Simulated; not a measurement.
# SiO2: moving one atom along a line

Aim: for SiO2, measure how stiffly atom 4 (O) is held.

Method: DFT r2SCAN, scalar-relativistic, plane waves, PAW.

1 further run of the same task is left out (set aside as unsound or not needed). Runs told in other sessions of the task aren't counted.

## (1) The starting structure

Symmetry: P6_422, No. 181, hexagonal system. Conventional cell: a = 5.060 Å, b = 5.060 Å, c = 5.541 Å, α = 90.00°, β = 90.00°, γ = 120.00°. Around Si (site symmetry 222) lie 4 O at 1.61 Å. O (site symmetry 2) is surrounded by 2 Si at 1.61 Å.

Coordinates:

```cif
data_structure
_symmetry_space_group_name_H-M 'P6_422'
_symmetry_Int_Tables_number 181
_cell_length_a 5.0597
_cell_length_b 5.0597
_cell_length_c 5.5411
_cell_angle_alpha 90.000
_cell_angle_beta 90.000
_cell_angle_gamma 120.000
_cell_volume 122.85
loop_
_atom_site_label
_atom_site_type_symbol
_atom_site_symmetry_multiplicity
_atom_site_Wyckoff_symbol
_atom_site_fract_x
_atom_site_fract_y
_atom_site_fract_z
_atom_site_occupancy
Si1 Si 3 c 0.00000 0.50000 0.33333 1
O1 O 6 j 0.58350 0.79175 0.83333 1
```

It goes back to an entry of the Materials Project, which need not be the stable form.

It is the result of an earlier relaxation at this level (volume 13.65 Å³/atom; gap on the mesh: 6.30 eV).

## (2) Zero of energy

The reference gives a free energy of -5340.1971 eV, pressure -0.03 GPa, largest force 0.001 eV/Å and gap on the mesh 6.30 eV. It was computed beforehand with the settings of the runs below.

## (3) Next: moving one atom along a line

Atom 4 (O) is moved by x along the Cartesian unit vector (0.707, -0.707, 0.000); the cell and all other atoms stay fixed. Forces below are components along that vector, summed over the moved atoms. In a periodic cell its images move with it.

## (4) At x = -0.200 Å

input.yaml reads:

```yaml
crystal:
  lattice:
    - [5.059677821, 0.0, 0.0]
    - [-2.5298389105, 4.381809528, 0.0]
    - [0.0, 0.0, 5.5410855913]
  atoms:
    - { symbol: Si, position: [0.0, 0.5, 0.3333333333] }
    - { symbol: Si, position: [0.5, 0.5, 0.6666666667] }
    - { symbol: Si, position: [0.5, 0.0, 0.0] }
    - { symbol: O, position: [0.5716856117, 0.8240241233, 0.8333333333] }
    - { symbol: O, position: [0.7917494762, 0.5834989524, 0.5] }
    - { symbol: O, position: [0.7917494762, 0.2082505238, 0.1666666667] }
    - { symbol: O, position: [0.4165010476, 0.2082505238, 0.8333333333] }
    - { symbol: O, position: [0.2082505238, 0.4165010476, 0.5] }
    - { symbol: O, position: [0.2082505238, 0.7917494762, 0.1666666667] }
basis:
  ecutwfc: 500
kpoints:
  mp_grid: { grid: [6, 6, 4] }
hamiltonian:
  xc: r2scan
scf:
  occupations: { method: gaussian, width: 0.05 }
output:
  forces: true
  stress: true
  eigenvalues: true
```

Started as:

```sh
$ dft run input.yaml --threads 2 --pin off --max-ram 5120MiB --backend cpu --events-out ev --progress --plain --runs-dir out
```

The program printed (excerpt; [...] marks lines left out):

```text
Warning: RAYON_NUM_THREADS=2 ignored (pool sized by the plan → 2); use --threads N
[...]
Pseudopotentials: kind: paw
Pseudopotential: Si, paw, valence charge 4, recommended cutoff 500 eV (meta_gga), Si.paw
Pseudopotential: O, paw, valence charge 6, recommended cutoff 500 eV (meta_gga), O.paw
Functional definition: r2SCAN
[...]
Crystal: 9 atoms, lattice volume = 122.849 Å³
Basis set: ecut = 500 eV, 3147 PW (Γ), exchange–correlation on 160×160×180 points (64 copies of the dense FFT grid, shifted against one another)
Bands: 33, of which v1, the nominal top of the filled ones, is band 24 counted from 1 (23 counted from 0)
Symmetry: 1 space group operations
Space group: P1 (ITA 1), of the structure as read, at distance tolerance 5.0e-5 Å
k-points: 76 of 144 (time reversal used)
[...]
SCF iter   1: F=—  HF=-5339.057030 eV  |F-HF|=—  |Δ(HF+E_count)|=         —  Δρ=6.47e-3  dr2=5.02e-2  dr2_τ=8.28e-1  ethr=1.77e-3  ⟨swp⟩=6.7  Hψ=13961  notcnv=0  defer=56
[...]
SCF iter   7: F=-5339.309776 eV  HF=-5339.309776 eV  |F-HF|=3.58e-8  |Δ(HF+E_count)|=   1.53e-7  Δρ=9.31e-6  dr2=9.75e-8  dr2_τ=8.32e-9  ethr=2.08e-10  ⟨swp⟩=8.8  Hψ=12905  notcnv=0
[...]
SCF converged after 7 iterations
Free energy (F): -5339.309776 eV
[...]
E sigma→0 (E₀):  -5339.309776 eV
Fermi energy:    4.558831 eV
[...]
--- Forces (eV/Å), atoms counted from 1 ---
  atom   1  Si     0.07888954     0.01623778    -0.34087940
  atom   2  Si    -0.70306793     1.46438241     1.09666327
  atom   3  Si    -3.94627309     3.83724920     4.52947570
  atom   4  O      5.92274949    -7.36956053    -6.63412223
  atom   5  O     -0.40790389     0.22262819     0.46726978
  atom   6  O      0.04523669     0.36997235     0.43805677
  atom   7  O     -0.91716975     1.50396797    -0.14895940
  atom   8  O      0.18649957     0.09391022     0.21626507
[...]
--- Stress (GPa, compression-positive) ---
        5.443618      -3.851435      -4.122149
       -3.851435      -0.164492       2.598948
       -4.122137       2.598942       4.415664
  P = ⅓ Tr σ = 3.2316 GPa (32.316 kbar)
--- Band table (eV; the first three rows and the last of 76) ---
[...]
```

Run time: 27 s. Hardware: 2 threads of Arm Neoverse V2, shared host; peak memory 0.73 GiB.

## (5) x = 0.133 Å

input.yaml: that of step 4 with these lines changed.

```diff
@@ -9,3 +9,3 @@
     - { symbol: Si, position: [0.5, 0.0, 0.0] }
-    - { symbol: O, position: [0.5716856117, 0.8240241233, 0.8333333333] }
+    - { symbol: O, position: [0.591372544, 0.7702384239, 0.8333333333] }
     - { symbol: O, position: [0.7917494762, 0.5834989524, 0.5] }
```

Started as:

```sh
$ dft run input.yaml --threads 2 --pin off --max-ram 5120MiB --backend cpu --events-out ev --progress --plain --runs-dir out
```

The program printed (excerpt; [...] marks lines left out):

```text
Warning: RAYON_NUM_THREADS=2 ignored (pool sized by the plan → 2); use --threads N
[...]
[... 4 set-up lines as earlier in the session ...]
[...]
Crystal: 9 atoms, lattice volume = 122.849 Å³
Basis set: ecut = 500 eV, 3147 PW (Γ), exchange–correlation on 160×160×180 points (64 copies of the dense FFT grid, shifted against one another)
Bands: 33, of which v1, the nominal top of the filled ones, is band 24 counted from 1 (23 counted from 0)
[... 2 set-up lines as earlier in the session ...]
k-points: 76 of 144 (time reversal used)
[...]
SCF converged after 7 iterations
Free energy (F): -5339.849646 eV
[...]
E sigma→0 (E₀):  -5339.849646 eV
Fermi energy:    4.546385 eV
[...]
--- Forces (eV/Å), atoms counted from 1 ---
  atom   1  Si    -0.08583338    -0.01033808     0.22070249
  atom   2  Si     0.65131731    -2.38011888    -1.93920823
  atom   3  Si     1.08991750    -1.02757904    -0.97410326
  atom   4  O     -2.52858712     4.75804164     3.58305224
  atom   5  O      0.30885417    -0.16397031    -0.39140796
  atom   6  O     -0.01176204    -0.24126505    -0.25397229
  atom   7  O      0.49796322    -0.98541259     0.09865375
  atom   8  O     -0.11243302    -0.02358692    -0.10634213
[...]
--- Stress (GPa, compression-positive) ---
       -2.379214       1.179936       0.691340
        1.179935       3.298343       1.664936
        0.691338       1.664937       1.192864
  P = ⅓ Tr σ = 0.7040 GPa (7.040 kbar)
--- Band table (eV; the first three rows and the last of 76) ---
[...]
```

Wall time 26 s (2 threads of Arm Neoverse V2, shared host); peak memory 0.73 GiB.

## (6) Point x = -0.067 Å

input.yaml: that of step 5 with these lines changed.

```diff
@@ -9,3 +9,3 @@
     - { symbol: Si, position: [0.5, 0.0, 0.0] }
-    - { symbol: O, position: [0.591372544, 0.7702384239, 0.8333333333] }
+    - { symbol: O, position: [0.5795592033, 0.802513071, 0.8333333333] }
     - { symbol: O, position: [0.7917494762, 0.5834989524, 0.5] }
```

Started as:

```sh
$ dft run input.yaml --threads 2 --pin off --max-ram 5120MiB --backend cpu --events-out ev --progress --plain --runs-dir out
```

The program printed (excerpt; [...] marks lines left out):

```text
[...]
SCF converged after 8 iterations
Free energy (F): -5340.104873 eV
[...]
E sigma→0 (E₀):  -5340.104873 eV
Fermi energy:    4.559382 eV
[...]
--- Forces (eV/Å), atoms counted from 1 ---
  atom   1  Si     0.03236395     0.00577157    -0.11486501
  atom   2  Si    -0.28348061     0.72604778     0.55449347
  atom   3  Si    -0.94455903     0.91460809     0.97675931
  atom   4  O      1.63891176    -2.32613426    -1.87150856
  atom   5  O     -0.14506882     0.07696391     0.17220443
  atom   6  O      0.01028851     0.12616185     0.14096764
  atom   7  O     -0.27937612     0.49403995    -0.05045688
  atom   8  O      0.06203974     0.02632390     0.06730949
[...]
--- Stress (GPa, compression-positive) ---
        1.501419      -0.958925      -0.879539
       -0.958924      -0.711493       0.168632
       -0.879537       0.168632       0.533658
  P = ⅓ Tr σ = 0.4412 GPa (4.412 kbar)
--- Band table (eV; the first three rows and the last of 76) ---
[...]
```

Wall time 27 s (2 threads of Arm Neoverse V2, shared host); peak memory 0.73 GiB.

## (7) Point x = 0.200 Å

input.yaml: that of step 6 with these lines changed.

```diff
@@ -9,3 +9,3 @@
     - { symbol: Si, position: [0.5, 0.0, 0.0] }
-    - { symbol: O, position: [0.5795592033, 0.802513071, 0.8333333333] }
+    - { symbol: O, position: [0.5953122931, 0.7594748291, 0.8333333333] }
     - { symbol: O, position: [0.7917494762, 0.5834989524, 0.5] }
```

Started as:

```sh
$ dft run input.yaml --threads 2 --pin off --max-ram 5120MiB --backend cpu --events-out ev --progress --plain --runs-dir out
```

The program printed (excerpt; [...] marks lines left out):

```text
[...]
SCF converged after 7 iterations
Free energy (F): -5339.422256 eV
[...]
E sigma→0 (E₀):  -5339.422256 eV
Fermi energy:    4.534310 eV
[...]
--- Forces (eV/Å), atoms counted from 1 ---
  atom   1  Si    -0.13984322    -0.01394046     0.32241116
  atom   2  Si     0.96312835    -4.10823812    -3.44735037
  atom   3  Si     1.34232416    -1.24422625    -1.14217705
  atom   4  O     -3.46681443     7.37039977     5.58381843
  atom   5  O      0.46941747    -0.24675314    -0.61018623
  atom   6  O     -0.01164659    -0.35310596    -0.36435843
  atom   7  O      0.71839371    -1.48793762     0.14539978
  atom   8  O     -0.15911055    -0.02165807    -0.14138840
[...]
--- Stress (GPa, compression-positive) ---
       -3.282198       1.550122       0.687532
        1.550119       5.903388       3.464465
        0.687528       3.464468       2.924512
  P = ⅓ Tr σ = 1.8486 GPa (18.486 kbar)
--- Band table (eV; the first three rows and the last of 76) ---
[...]
```

Wall time 27 s (2 threads of Arm Neoverse V2, shared host); peak memory 0.72 GiB.

## (8) x = -0.133 Å

input.yaml: that of step 7 with these lines changed.

```diff
@@ -9,3 +9,3 @@
     - { symbol: Si, position: [0.5, 0.0, 0.0] }
-    - { symbol: O, position: [0.5953122931, 0.7594748291, 0.8333333333] }
+    - { symbol: O, position: [0.5756253608, 0.8132605285, 0.8333333333] }
     - { symbol: O, position: [0.7917494762, 0.5834989524, 0.5] }
```

Started as:

```sh
$ dft run input.yaml --threads 2 --pin off --max-ram 5120MiB --backend cpu --events-out ev --progress --plain --runs-dir out
```

The program printed (excerpt; [...] marks lines left out):

```text
Warning: RAYON_NUM_THREADS=2 ignored (pool sized by the plan → 2); use --threads N
[...]
[... 4 set-up lines as earlier in the session ...]
[...]
Crystal: 9 atoms, lattice volume = 122.849 Å³
Basis set: ecut = 500 eV, 3147 PW (Γ), exchange–correlation on 160×160×180 points (64 copies of the dense FFT grid, shifted against one another)
Bands: 33, of which v1, the nominal top of the filled ones, is band 24 counted from 1 (23 counted from 0)
[... 2 set-up lines as earlier in the session ...]
k-points: 76 of 144 (time reversal used)
[...]
SCF converged after 7 iterations
Free energy (F): -5339.817176 eV
[...]
E sigma→0 (E₀):  -5339.817176 eV
Fermi energy:    4.562626 eV
[...]
--- Forces (eV/Å), atoms counted from 1 ---
  atom   1  Si     0.05832984     0.01136822    -0.22930639
  atom   2  Si    -0.51897927     1.19901459     0.90432830
  atom   3  Si    -2.23618310     2.17198418     2.43311380
  atom   4  O      3.59010341    -4.74521838    -4.01518403
  atom   5  O     -0.28141247     0.15185229     0.32793180
  atom   6  O      0.02582693     0.25033886     0.28789343
  atom   7  O     -0.58402544     0.99292443    -0.10041020
  atom   8  O      0.12490757     0.05771322     0.14034659
[...]
--- Stress (GPa, compression-positive) ---
        3.316942      -2.232360      -2.225703
       -2.232356      -0.745664       1.027431
       -2.225693       1.027425       1.972302
  P = ⅓ Tr σ = 1.5145 GPa (15.145 kbar)
--- Band table (eV; the first three rows and the last of 76) ---
[...]
```

Run time: 26 s. Hardware: 2 threads of Arm Neoverse V2, shared host; peak memory 0.73 GiB.

## (9) Point x = 0.067 Å

input.yaml: that of step 8 with these lines changed.

```diff
@@ -9,3 +9,3 @@
     - { symbol: Si, position: [0.5, 0.0, 0.0] }
-    - { symbol: O, position: [0.5756253608, 0.8132605285, 0.8333333333] }
+    - { symbol: O, position: [0.5874387015, 0.7809858814, 0.8333333333] }
     - { symbol: O, position: [0.7917494762, 0.5834989524, 0.5] }
```

Started as:

```sh
$ dft run input.yaml --threads 2 --pin off --max-ram 5120MiB --backend cpu --events-out ev --progress --plain --runs-dir out
```

The program printed (excerpt; [...] marks lines left out):

```text
[...]
SCF converged after 8 iterations
Free energy (F): -5340.108849 eV
[...]
E sigma→0 (E₀):  -5340.108849 eV
Fermi energy:    4.551248 eV
[...]
--- Forces (eV/Å), atoms counted from 1 ---
  atom   1  Si    -0.03930988    -0.00551356     0.11265918
  atom   2  Si     0.31916161    -1.02276664    -0.81218357
  atom   3  Si     0.65915061    -0.62921662    -0.61823504
  atom   4  O     -1.37909771     2.33034374     1.76835620
  atom   5  O      0.15195535    -0.08196689    -0.18809911
  atom   6  O     -0.00841287    -0.12277134    -0.13228828
  atom   7  O      0.25967497    -0.49121936     0.04999237
  atom   8  O     -0.05886868    -0.01571315    -0.05868523
[...]
--- Stress (GPa, compression-positive) ---
       -1.310094       0.690735       0.494025
        0.690737       1.311157       0.505329
        0.494026       0.505328       0.204902
  P = ⅓ Tr σ = 0.0687 GPa (0.687 kbar)
--- Band table (eV; the first three rows and the last of 76) ---
[...]
```

Wall time 27 s (2 threads of Arm Neoverse V2, shared host); peak memory 0.73 GiB.

## (10) x = 0.167 Å

input.yaml: that of step 9 with these lines changed.

```diff
@@ -9,3 +9,3 @@
     - { symbol: Si, position: [0.5, 0.0, 0.0] }
-    - { symbol: O, position: [0.5874387015, 0.7809858814, 0.8333333333] }
+    - { symbol: O, position: [0.5933453719, 0.7648485578, 0.8333333333] }
     - { symbol: O, position: [0.7917494762, 0.5834989524, 0.5] }
```

Started as:

```sh
$ dft run input.yaml --threads 2 --pin off --max-ram 5120MiB --backend cpu --events-out ev --progress --plain --runs-dir out
```

The program printed (excerpt; [...] marks lines left out):

```text
[...]
SCF converged after 7 iterations
Free energy (F): -5339.656557 eV
[...]
E sigma→0 (E₀):  -5339.656557 eV
Fermi energy:    4.541329 eV
[...]
--- Forces (eV/Å), atoms counted from 1 ---
  atom   1  Si    -0.11196127    -0.01231556     0.27254879
  atom   2  Si     0.81274671    -3.19780554    -2.64295098
  atom   3  Si     1.23600619    -1.15618736    -1.07799828
  atom   4  O     -3.02509952     6.03919637     4.55425722
  atom   5  O      0.38893902    -0.20541336    -0.49908600
  atom   6  O     -0.01212638    -0.29821559    -0.31072297
  atom   7  O      0.61055472    -1.23581373     0.12235488
  atom   8  O     -0.13677250    -0.02386027    -0.12556734
[...]
--- Stress (GPa, compression-positive) ---
       -2.850102       1.374735       0.708489
        1.374732       4.528797       2.487586
        0.708485       2.487589       1.966825
  P = ⅓ Tr σ = 1.2152 GPa (12.152 kbar)
--- Band table (eV; the first three rows and the last of 76) ---
[...]
```

It took 25 s on 2 threads of Arm Neoverse V2, shared host; peak memory 0.73 GiB.

## (11) Point x = 0.100 Å

input.yaml: that of step 10 with these lines changed.

```diff
@@ -9,3 +9,3 @@
     - { symbol: Si, position: [0.5, 0.0, 0.0] }
-    - { symbol: O, position: [0.5933453719, 0.7648485578, 0.8333333333] }
+    - { symbol: O, position: [0.5894056228, 0.7756121526, 0.8333333333] }
     - { symbol: O, position: [0.7917494762, 0.5834989524, 0.5] }
```

Started as:

```sh
$ dft run input.yaml --threads 2 --pin off --max-ram 5120MiB --backend cpu --events-out ev --progress --plain --runs-dir out
```

The program printed (excerpt; [...] marks lines left out):

```text
[...]
SCF converged after 7 iterations
Free energy (F): -5340.000294 eV
[...]
E sigma→0 (E₀):  -5340.000294 eV
Fermi energy:    4.549645 eV
[...]
--- Forces (eV/Å), atoms counted from 1 ---
  atom   1  Si    -0.06163552    -0.00807119     0.16739097
  atom   2  Si     0.48537375    -1.65718791    -1.33234098
  atom   3  Si     0.89970741    -0.85393518    -0.82376822
  atom   4  O     -1.98071464     3.52624729     2.66080367
  atom   5  O      0.22986120    -0.12279705    -0.28783581
  atom   6  O     -0.01051224    -0.18277838    -0.19451396
  atom   7  O      0.38114922    -0.73765746     0.07452322
  atom   8  O     -0.08641570    -0.02086420    -0.08398903
[...]
--- Stress (GPa, compression-positive) ---
       -1.867867       0.955695       0.623788
        0.955695       2.225665       1.004188
        0.623788       1.004188       0.606389
  P = ⅓ Tr σ = 0.3214 GPa (3.214 kbar)
--- Band table (eV; the first three rows and the last of 76) ---
[...]
```

Wall time 27 s (2 threads of Arm Neoverse V2, shared host); peak memory 0.73 GiB.

## (12) Point x = 0.033 Å

input.yaml: that of step 11 with these lines changed.

```diff
@@ -9,3 +9,3 @@
     - { symbol: Si, position: [0.5, 0.0, 0.0] }
-    - { symbol: O, position: [0.5894056228, 0.7756121526, 0.8333333333] }
+    - { symbol: O, position: [0.5854658736, 0.7863757475, 0.8333333333] }
     - { symbol: O, position: [0.7917494762, 0.5834989524, 0.5] }
@@ -27 +27,5 @@
   eigenvalues: true
+  write_density: true
+  write_potential: true
+  elf: true
+  volumetric_format: npy
```

Started as:

```sh
$ dft run input.yaml --threads 2 --pin off --max-ram 5120MiB --backend cpu --events-out ev --progress --plain --runs-dir out
```

The program printed (excerpt; [...] marks lines left out):

```text
Warning: RAYON_NUM_THREADS=2 ignored (pool sized by the plan → 2); use --threads N
[...]
[... 4 set-up lines as earlier in the session ...]
[...]
Crystal: 9 atoms, lattice volume = 122.849 Å³
Basis set: ecut = 500 eV, 3147 PW (Γ), exchange–correlation on 160×160×180 points (64 copies of the dense FFT grid, shifted against one another)
Bands: 33, of which v1, the nominal top of the filled ones, is band 24 counted from 1 (23 counted from 0)
[... 2 set-up lines as earlier in the session ...]
k-points: 76 of 144 (time reversal used)
[...]
SCF converged after 8 iterations
Free energy (F): -5340.174874 eV
[...]
E sigma→0 (E₀):  -5340.174874 eV
Fermi energy:    4.551336 eV
[...]
--- Forces (eV/Å), atoms counted from 1 ---
  atom   1  Si    -0.01872749    -0.00281565     0.05667311
  atom   2  Si     0.15599816    -0.47086987    -0.36969125
  atom   3  Si     0.36098828    -0.34623520    -0.34685823
  atom   4  O     -0.71916829     1.15622200     0.88578831
  atom   5  O      0.07510729    -0.04131256    -0.09194414
  atom   6  O     -0.00525381    -0.06141871    -0.06725646
  atom   7  O      0.13279193    -0.24482397     0.02506783
  atom   8  O     -0.02992063    -0.00829238    -0.03053296
[...]
--- Stress (GPa, compression-positive) ---
       -0.697847       0.374579       0.289397
        0.374580       0.557337       0.169100
        0.289398       0.169099      -0.008705
  P = ⅓ Tr σ = -0.0497 GPa (-0.497 kbar)
--- Band table (eV; the first three rows and the last of 76) ---
[...]
```

Wall time 37 s (2 threads of Arm Neoverse V2, shared host); peak memory 0.73 GiB.

Density in a lattice plane of the grid's cell (edges 5.06 and 5.54 Å, at 0.208 of the third edge), which holds O.

Ten even steps from '0' (0.01 e/Å³) to '9' (7.05 e/Å³):
```
0000000112210000000000
0000000256531000000000
0000001489852000000000
0000001379841000000000
0000000134421000000000
0000000011100000000000
0000000000000000000000
0000000000000000000000
0000000000000000000000
0000000000000000000000
0000000000000000000000
0000000000000000000000
0000000000000000000000
0000000000000000111100
0000000000000001344210
0000000000000013698520
0000000000000013799620
0000000000000012466410
0000000000000001122100
0000000000000000000000
```
Columns run along the first of these edges and rows up along the second, over one cell in 22 and 20 even steps from the bottom left corner. Atoms in the plane (fractional): O at (0.79, 0.17), O at (0.42, 0.83).

ELF in the same plane.

Ten even steps from ' ' (0.00) to '@' (0.84):
```
        --**%%@@@@@@@@@@%%++::::--====----..
      ..++%%@@@@@@%%%%@@@@##==::......      
      ::++%%@@@@##==++%%@@%%++::            
      ..==##@@@@##++**@@@@%%++::            
        ..++%%@@@@@@@@@@%%##==..            
  ..      ::++##@@@@@@%%##==::              
--==--::..  ..--**####++--..              ..
**####++--..  ..::::::..                ..==
##%%%%%%**==::                          ::++
##%%@@%%%%**--..                        ::==
++##%%%%%%**==..                        ..::
::==**##**++--..              ..::--::..  ..
  ..::====::..            ..::==**####++::..
..    ....              ..--++##@@@@@@%%**--
--                      ::++%%@@@@@@@@@@@@##
**::                  ..--**%%@@%%++**%%@@%%
##--..                ..--##@@@@##==++%%@@@@
##--            ........::**%%@@@@%%%%@@@@@@
++..        ::--======::::--**%%@@@@@@@@@@##
::      ..--**##%%%%%%##==::--++##%%%%##**++
```
Columns run along the first of these edges and rows up along the second, over one cell in 22 and 20 even steps from the bottom left corner. Atoms in the plane (fractional): O at (0.79, 0.17), O at (0.42, 0.83).

Both are smooth fields of the valence electrons: close to the nuclei they are not physical.

The highest ELF values outside the cores: 0.86 on the O–Si line, 0.7 Å from O; 0.86 in the shell around O, 0.7 Å from O.

## (13) All points together

Collected from the runs (energy zero: the undisturbed cell):

```csv
x (Å),ΔE (meV/cell),force on the moved atoms (eV/Å),pressure (GPa),gap on the mesh (eV)
-0.200,887.3,9.399,3.2,6.20
-0.133,379.9,5.894,1.5,6.25
-0.067,92.2,2.804,0.4,6.28
0.000,0.0,0.000,0.0,6.30
0.033,22.2,-1.326,0.0,6.29
0.067,88.2,-2.623,0.1,6.27
0.100,196.8,-3.894,0.3,6.25
0.133,347.4,-5.152,0.7,6.23
0.167,540.5,-6.409,1.2,6.20
0.200,774.8,-7.663,1.8,6.17
```

## (14) Summary of results

| quantity | value |
| --- | --- |
| force constant along x, from the points at -0.067, 0 and 0.033 Å | 40.55 eV/Å² |

In words: The restoring force grows by 40.55 eV/Å per Å near the site; for the mass of O against a rigid frame that is a vibration of about 830 cm⁻¹. The undisturbed cell stays the lowest of the sampled points. The well is lopsided: x = -0.200 Å costs 887 meV against 775 meV on the other side, and the dearer side brings atoms closer together. The gap on the mesh stays between 6.17 and 6.30 eV.
